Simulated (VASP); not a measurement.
# SiO2 (P3_121) in VASP: notebook, part 2 of 3

VASP 6.6.1.

### 3 Optical spectrum, PBE

The input, INCAR:

```
ALGO     = Fast           # electronic algorithm
CSHIFT   = 0.05         
EDIFF    = 1E-6           # SCF threshold, eV
ENCUT    = 520            # plane-wave cutoff, eV
GGA      = PE             # functional
ISIF     = 2              # what is computed and relaxed
ISMEAR   = 0              # smearing method
LASPH    = T              # aspherical terms in the spheres
LCHARG   = F              # write CHGCAR
LOPTICS  = T              # frequency-dependent dielectric function
LREAL    = F              # projectors in reciprocal space
LWAVE    = F              # write WAVECAR
NBANDS   = 48             # bands
NEDOS    = 1000           # points of the DOS
NELM     = 100            # most SCF steps
PREC     = Accurate       # precision mode
SIGMA    = 0.02           # smearing width, eV
```

The input, KPOINTS:

```
k-points
0
Gamma
  5 5 4
```

The input, POSCAR:

```
SiO2
1.0
    4.9149661767      0.0000000000      0.0000000000
   -2.4574830884      4.2564855678      0.0000000000
    0.0000000000      0.0000000000      5.4313011400
Si O
3 6
Direct
    0.4689114100      0.0000000000      0.3333333333
    0.0000000000      0.4689114100      0.6666666667
    0.5310885900      0.5310885900      0.0000000000
    0.8558288200      0.5866057100      0.8817756867
    0.7307768900      0.1441711800      0.5484423533
    0.4133942900      0.2692231100      0.2151090200
    0.1441711800      0.7307768900      0.4515576467
    0.5866057100      0.8558288200      0.1182243133
    0.2692231100      0.4133942900      0.7848909800
```

Potentials or basis: VASP PAW PBE potentials, release 64 (Si, O).

Run with:

```sh
$ cat potpaw_PBE.64/Si/POTCAR potpaw_PBE.64/O/POTCAR > POTCAR
$ mpirun -np 1 vasp_std > vasp.out
```

OUTCAR:

```text
EDIFF = 1E-6
   ENCUT = 520
   GGA = PE
   ISIF = 2
   ISMEAR = 0
   LASPH = T
   LREAL = F
   NELM = 100
   PREC = Accurate

 ion  position               nearest neighbor table
   1  0.469  0.000  0.333-   6 1.61   7 1.61   5 1.62   8 1.62   3 3.06   3 3.06   2 3.06   2 3.06

   2  0.000  0.469  0.667-   9 1.61   5 1.61   4 1.62   7 1.62   3 3.06   3 3.06   1 3.06   1 3.06

   3  0.531  0.531  0.000-   4 1.61   8 1.61   9 1.62   6 1.62   2 3.06   2 3.06   1 3.06   1 3.06

   4  0.856  0.587  0.882-   3 1.61   2 1.62
   5  0.731  0.144  0.548-   2 1.61   1 1.62
   6  0.413  0.269  0.215-   1 1.61   3 1.62
   7  0.144  0.731  0.452-   1 1.61   2 1.62
   8  0.587  0.856  0.118-   3 1.61   1 1.62
   9  0.269  0.413  0.785-   2 1.61   3 1.62

  LATTYP: Found a hexagonal cell.
 ALAT       =     4.9149661767
 C/A-ratio  =     1.1050536148

  Lattice vectors:

 A1 = (   4.9149661767,   0.0000000000,   0.0000000000)
 A2 = (  -2.4574830884,   4.2564855678,   0.0000000000)
 A3 = (   0.0000000000,   0.0000000000,   5.4313011400)

Analysis of symmetry for initial positions (statically):
=====================================================================
 Subroutine PRICEL returns:
 Original cell was already a primitive cell.

 Routine SETGRP: Setting up the symmetry group for a
 hexagonal supercell.

 Subroutine GETGRP returns: Found  6 space group operations
 (whereof  2 operations were pure point group operations)
 out of a pool of 24 trial point group operations.

The static configuration has the point symmetry C_2 .
 The point group associated with its full space group is D_3 .

Analysis of symmetry for dynamics (positions and initial velocities):
=====================================================================
 Subroutine PRICEL returns:
 Original cell was already a primitive cell.

 Routine SETGRP: Setting up the symmetry group for a
 hexagonal supercell.

 Subroutine GETGRP returns: Found  6 space group operations
 (whereof  2 operations were pure point group operations)
 out of a pool of 24 trial point group operations.

The dynamic configuration has the point symmetry C_2 .
 The point group associated with its full space group is D_3 .

 Subroutine INISYM returns: Found  6 space group operations
[... 160 lines left out ...]

 k-point     1 :       0.0000    0.0000    0.0000
  band No.  band energies     occupation
      1     -18.3424      2.00000
      2     -16.8306      2.00000
      3     -16.8306      2.00000
      4     -16.1802      2.00000
      5     -16.1501      2.00000
      6     -16.1501      2.00000
[... 652 lines left out ...]
     35      13.0087      0.00000
     36      13.3056      0.00000
 [bands above 36 left out]

------------------------ aborting loop because EDIFF is reached ----------------------------------------

  FORCE on cell =-STRESS in cart. coord.  units (eV):
  Direction    XX          YY          ZZ          XY          YZ          ZX
  --------------------------------------------------------------------------------------
  -------------------------------------------------------------------------------------
  Total        4.0769672      4.0769672      3.9553870     -0.0000000      0.0000000      0.0000000
  in kB       57.4873407     57.4873407     55.7729970     -0.0000000      0.0000000      0.0000000
  external PRESSURE =      56.9158928 kB  Pullay stress =       0.0000000 kB

 VOLUME and BASIS-vectors are now :
 -----------------------------------------------------------------------------
  energy-cutoff  :      520.00
  volume of cell :      113.63
      direct lattice vectors                 reciprocal lattice vectors
     4.914966177  0.000000000  0.000000000     0.203460200  0.117467801  0.000000000
    -2.457483088  4.256485568  0.000000000     0.000000000  0.234935602  0.000000000
     0.000000000  0.000000000  5.431301140     0.000000000  0.000000000  0.184117944

 POSITION                                       TOTAL-FORCE (eV/Angst)
 -----------------------------------------------------------------------------------
      2.30468      0.00000      1.81043         0.006378      0.000000      0.000000
     -1.15234      1.99591      3.62087        -0.003189      0.005523      0.000000
      1.30514      2.26057      0.00000        -0.003189     -0.005523      0.000000
      2.76480      2.49688      4.78919         0.104502      0.220737      0.136929
      3.23745      0.61366      2.97876         0.138912     -0.200870      0.136929
      1.37021      1.14594      1.16832        -0.243415     -0.019867      0.136929
     -1.08728      3.11054      2.45255        -0.243415      0.019867     -0.136929
      0.77996      3.64282      0.64211         0.138912      0.200870     -0.136929
      0.30731      1.75961      4.26298         0.104502     -0.220737     -0.136929
 -----------------------------------------------------------------------------------
    total drift:                               -0.000002     -0.000004     -0.000000

  FREE ENERGIE OF THE ION-ELECTRON SYSTEM (eV)
  ---------------------------------------------------
  free  energy   TOTEN  =       -71.0618068071 eV

  energy  without entropy=      -71.0618068071  energy(sigma->0) =      -71.06180681

 electrical conductivity sigma (Mega S m-1) (frequency dependency in vasprun.xml)
  --------------------------------------------------------------------------------------
       0.000      -0.000       0.000
      -0.000       0.000       0.000
      -0.000       0.000       0.000

  frequency dependent IMAGINARY DIELECTRIC FUNCTION (independent particle, no local field effects) density-density
     E(ev)      X         Y         Z        XY        YZ        ZX
  --------------------------------------------------------------------------------------------------------------
     0.00000     0.00000     0.00000     0.00000     0.00000     0.00000     0.00000
     0.47874     0.00045     0.00045     0.00046    -0.00000     0.00000     0.00000
     0.95748     0.00091     0.00091     0.00094    -0.00000     0.00000     0.00000
     1.43621     0.00140     0.00140     0.00144    -0.00000     0.00000     0.00000
     1.91495     0.00192     0.00192     0.00197    -0.00000     0.00000     0.00000
     2.39369     0.00249     0.00249     0.00256    -0.00000     0.00000     0.00000
[... 92 lines left out ...]
    46.91632     0.00034     0.00034     0.00035    -0.00000    -0.00000     0.00000
    47.39505     0.00033     0.00033     0.00034    -0.00000    -0.00000     0.00000

  frequency dependent      REAL DIELECTRIC FUNCTION (independent particle, no local field effects) density-density
     E(ev)        X           Y           Z          XY          YZ          ZX
  --------------------------------------------------------------------------------------------------------------
     0.00000     2.37130     2.37130     2.40147    -0.00000     0.00000     0.00000
     0.47874     2.37346     2.37346     2.40368    -0.00000     0.00000     0.00000
     0.95748     2.37999     2.37999     2.41038    -0.00000     0.00000     0.00000
     1.43621     2.39105     2.39105     2.42174    -0.00000     0.00000     0.00000
     1.91495     2.40691     2.40691     2.43803    -0.00000     0.00000     0.00000
     2.39369     2.42799     2.42799     2.45968    -0.00000     0.00000     0.00000
[... 92 lines left out ...]
    46.91632     0.86297     0.86297     0.85907     0.00000    -0.00000     0.00000
    47.39505     0.86615     0.86615     0.86234     0.00000    -0.00000     0.00000

  frequency dependent IMAGINARY DIELECTRIC FUNCTION (independent particle, no local field effects) current-current
     E(ev)      X         Y         Z        XY        YZ        ZX
  --------------------------------------------------------------------------------------------------------------
     0.00000     2.86452     2.86452     2.92750    -0.00000     0.00000    -0.00000
     0.47874     0.28735     0.28735     0.29367    -0.00000     0.00000    -0.00000
     0.95748     0.14504     0.14504     0.14824    -0.00000     0.00000    -0.00000
     1.43621     0.09826     0.09826     0.10043    -0.00000     0.00000    -0.00000
     1.91495     0.07539     0.07539     0.07707    -0.00000     0.00000    -0.00000
     2.39369     0.06215     0.06215     0.06354    -0.00000     0.00000    -0.00000
[... 92 lines left out ...]
    46.91632     0.00005     0.00005     0.00005    -0.00000    -0.00000    -0.00000
    47.39505     0.00004     0.00004     0.00005    -0.00000    -0.00000    -0.00000

  frequency dependent      REAL DIELECTRIC FUNCTION (independent particle, no local field effects) current-current
     E(ev)        X           Y           Z          XY          YZ          ZX
  --------------------------------------------------------------------------------------------------------------
     0.00000     2.37124     2.37124     2.40139    -0.00000    -0.00000     0.00000
     0.47874     2.37338     2.37338     2.40358    -0.00000    -0.00000     0.00000
     0.95748     2.37991     2.37991     2.41028    -0.00000    -0.00000     0.00000
     1.43621     2.39096     2.39096     2.42163    -0.00000    -0.00000     0.00000
     1.91495     2.40682     2.40682     2.43792    -0.00000    -0.00000     0.00000
     2.39369     2.42790     2.42790     2.45957    -0.00000    -0.00000     0.00000
[... 92 lines left out ...]
    46.91632     0.86297     0.86297     0.85907     0.00000     0.00000    -0.00000
    47.39505     0.86615     0.86615     0.86234     0.00000     0.00000    -0.00000
```

Wall time 41 s (1 thread of Intel Xeon 6975P-C (Granite Rapids), shared host); peak memory 0.34 GiB.

Results:

| Item | Value |
| --- | --- |
| Free energy | -71.0618 eV |
| Pressure | 5.7 GPa |
| Largest force | 0.280 eV/Å |
| Band gap on the k mesh | 5.96 eV, indirect (least direct gap 6.25 eV) |

Forces in eV/Å, atoms in the order of the input:
```
Si   0.006  0.000  0.000
Si  -0.003  0.006  0.000
Si  -0.003 -0.006  0.000
O    0.105  0.221  0.137
O    0.139 -0.201  0.137
O   -0.243 -0.020  0.137
O   -0.243  0.020 -0.137
O    0.139  0.201 -0.137
O    0.105 -0.221 -0.137
```

Stress tensor (GPa, compression positive):
```
5.75 0.00 0.00
0.00 5.75 0.00
0.00 0.00 5.58
```

Levels at points of the mesh, in eV from the valence-band top:
```csv
k point,band 22,band 23,band 24,band 25,band 26,band 27
"(0.00, 0.00, 0.00)",-0.68,-0.29,-0.29,5.96,9.28,9.28
"(0.00, 0.00, 0.50)",-0.21,-0.21,-0.08,7.91,7.91,9.04
```

Dielectric function (mean over the directions given):
```csv
energy (eV),real part,imaginary part
0.29,2.38,0.00
1.24,2.40,0.00
2.30,2.43,0.00
3.35,2.50,0.00
4.40,2.60,0.01
5.36,2.75,0.01
6.42,3.03,0.02
7.47,3.41,0.30
8.52,3.65,1.40
9.57,3.91,3.27
10.53,2.36,3.17
11.59,1.77,2.19
12.64,1.65,2.39
13.69,1.52,2.04
14.75,0.85,2.63
15.70,0.46,3.05
16.76,0.24,2.15
17.81,-0.27,1.96
18.86,-0.28,1.70
19.92,-0.41,1.25
```

Caveat: spectra need much finer meshes, so this one isn't converged; independent-particle spectra lack excitons; an odd mesh through Γ misses points on the zone boundary, where band edges often lie.

### 4 Density of states, PBE

POSCAR is that of step 3.

The input, INCAR.step1:

```
ALGO     = Fast           # electronic algorithm
EDIFF    = 1E-6           # SCF threshold, eV
ENCUT    = 520            # plane-wave cutoff, eV
GGA      = PE             # functional
ISIF     = 2              # what is computed and relaxed
ISMEAR   = 0              # smearing method
LASPH    = True           # aspherical terms in the spheres
LCHARG   = True           # write CHGCAR
LREAL    = False          # projectors in reciprocal space
LWAVE    = False          # write WAVECAR
NELM     = 60             # most SCF steps
PREC     = Accurate       # precision mode
SIGMA    = 0.02           # smearing width, eV
```

The input, KPOINTS.step1:

```
k-points
0
Gamma
  5 5 4
```

The input, INCAR.step2:

```
ALGO     = Fast           # electronic algorithm
EDIFF    = 1E-6           # SCF threshold, eV
ENCUT    = 520            # plane-wave cutoff, eV
GGA      = PE             # functional
ICHARG   = 11             # starting density
ISIF     = 2              # what is computed and relaxed
ISMEAR   = -5             # smearing method
LASPH    = True           # aspherical terms in the spheres
LCHARG   = False          # write CHGCAR
LORBIT   = 11             # projections on sites
LREAL    = False          # projectors in reciprocal space
LWAVE    = False          # write WAVECAR
NEDOS    = 2001           # points of the DOS
NELM     = 60             # most SCF steps
PREC     = Accurate       # precision mode
SIGMA    = 0.02           # smearing width, eV
```

The input, KPOINTS.step2:

```
k-points
0
Gamma
  8 8 6
```

Run with:

```sh
$ cat potpaw_PBE.64/Si/POTCAR potpaw_PBE.64/O/POTCAR > POTCAR
$ cp INCAR.step1 INCAR
$ cp KPOINTS.step1 KPOINTS
$ mpirun -np 1 vasp_std > vasp.out
$ cp INCAR.step2 INCAR
$ cp KPOINTS.step2 KPOINTS
$ mpirun -np 1 vasp_std > vasp.out
```

Wall time 71 s (1 thread of Intel Xeon 6975P-C (Granite Rapids), shared host); peak memory 0.29 GiB.

The run converged. Its results:

```yaml
Valence_electrons_inside_the_program's_atomic_spheres: Si 1.65; O 5.25
```

Levels at points of the mesh, in eV from the valence-band top:
```tsv
k point	band 21	band 22	band 23	band 24	band 25	band 26	band 27	band 28
(0.00, 0.00, 0.00)	-0.99	-0.68	-0.30	-0.30	5.95	9.27	9.27	9.74
(0.50, 0.00, 0.00)	-1.01	-0.76	-0.26	-0.03	8.21	8.96	9.65	9.69
(0.00, 0.00, 0.50)	-1.18	-0.21	-0.21	-0.08	7.90	7.90	9.03	9.67
(0.50, 0.00, 0.50)	-0.87	-0.83	-0.59	-0.18	8.83	9.34	9.65	9.83
```

States per cell in windows of 0.5 eV (zero at the valence-band top; states under -8 eV left out):
| from (eV) | total | O4_p | O9_p | O5_p | O8_p | O6_p | O7_p |
| --- | --- | --- | --- | --- | --- | --- | --- |
| -8.0 | 0.30 | 0.02 | 0.02 | 0.02 | 0.02 | 0.02 | 0.02 |
| -7.5 | 1.41 | 0.12 | 0.12 | 0.12 | 0.12 | 0.12 | 0.12 |
| -7.0 | 0.26 | 0.02 | 0.02 | 0.02 | 0.02 | 0.02 | 0.02 |
| -6.5 | 1.36 | 0.12 | 0.12 | 0.12 | 0.12 | 0.12 | 0.12 |
| -6.0 | 0.63 | 0.06 | 0.06 | 0.06 | 0.06 | 0.06 | 0.06 |
| -5.5 | 4.08 | 0.40 | 0.40 | 0.40 | 0.40 | 0.40 | 0.40 |
| -5.0 | 1.93 | 0.20 | 0.20 | 0.20 | 0.20 | 0.20 | 0.20 |
| -4.5 | 0.00 | 0.00 | 0.00 | 0.00 | 0.00 | 0.00 | 0.00 |
| -4.0 | 0.00 | 0.00 | 0.00 | 0.00 | 0.00 | 0.00 | 0.00 |
| -3.5 | 2.16 | 0.19 | 0.19 | 0.19 | 0.19 | 0.19 | 0.19 |
| -3.0 | 3.33 | 0.31 | 0.31 | 0.31 | 0.31 | 0.31 | 0.31 |
| -2.5 | 3.02 | 0.31 | 0.31 | 0.31 | 0.31 | 0.31 | 0.31 |
| -2.0 | 3.64 | 0.39 | 0.39 | 0.39 | 0.39 | 0.39 | 0.39 |
| -1.5 | 3.98 | 0.45 | 0.45 | 0.45 | 0.45 | 0.45 | 0.45 |
| -1.0 | 3.62 | 0.42 | 0.42 | 0.42 | 0.42 | 0.42 | 0.42 |
| -0.5 | 3.83 | 0.47 | 0.47 | 0.47 | 0.47 | 0.47 | 0.47 |
| 0.0 | 0.00 | 0.00 | 0.00 | 0.00 | 0.00 | 0.00 | 0.00 |
| 0.5 | 0.00 | 0.00 | 0.00 | 0.00 | 0.00 | 0.00 | 0.00 |
| 1.0 | 0.00 | 0.00 | 0.00 | 0.00 | 0.00 | 0.00 | 0.00 |
| 1.5 | 0.00 | 0.00 | 0.00 | 0.00 | 0.00 | 0.00 | 0.00 |
| 2.0 | 0.00 | 0.00 | 0.00 | 0.00 | 0.00 | 0.00 | 0.00 |
| 2.5 | 0.00 | 0.00 | 0.00 | 0.00 | 0.00 | 0.00 | 0.00 |
| 3.0 | 0.00 | 0.00 | 0.00 | 0.00 | 0.00 | 0.00 | 0.00 |
| 3.5 | 0.00 | 0.00 | 0.00 | 0.00 | 0.00 | 0.00 | 0.00 |
| 4.0 | 0.00 | 0.00 | 0.00 | 0.00 | 0.00 | 0.00 | 0.00 |
| 4.5 | 0.00 | 0.00 | 0.00 | 0.00 | 0.00 | 0.00 | 0.00 |
| 5.0 | 0.00 | 0.00 | 0.00 | 0.00 | 0.00 | 0.00 | 0.00 |
| 5.5 | 0.00 | 0.00 | 0.00 | 0.00 | 0.00 | 0.00 | 0.00 |
| 6.0 | 0.07 | 0.00 | 0.00 | 0.00 | 0.00 | 0.00 | 0.00 |
| 6.5 | 0.16 | 0.00 | 0.00 | 0.00 | 0.00 | 0.00 | 0.00 |
| 7.0 | 0.26 | 0.00 | 0.00 | 0.00 | 0.00 | 0.00 | 0.00 |
| 7.5 | 0.42 | 0.01 | 0.01 | 0.01 | 0.01 | 0.01 | 0.01 |

[end of part 2 of 3]
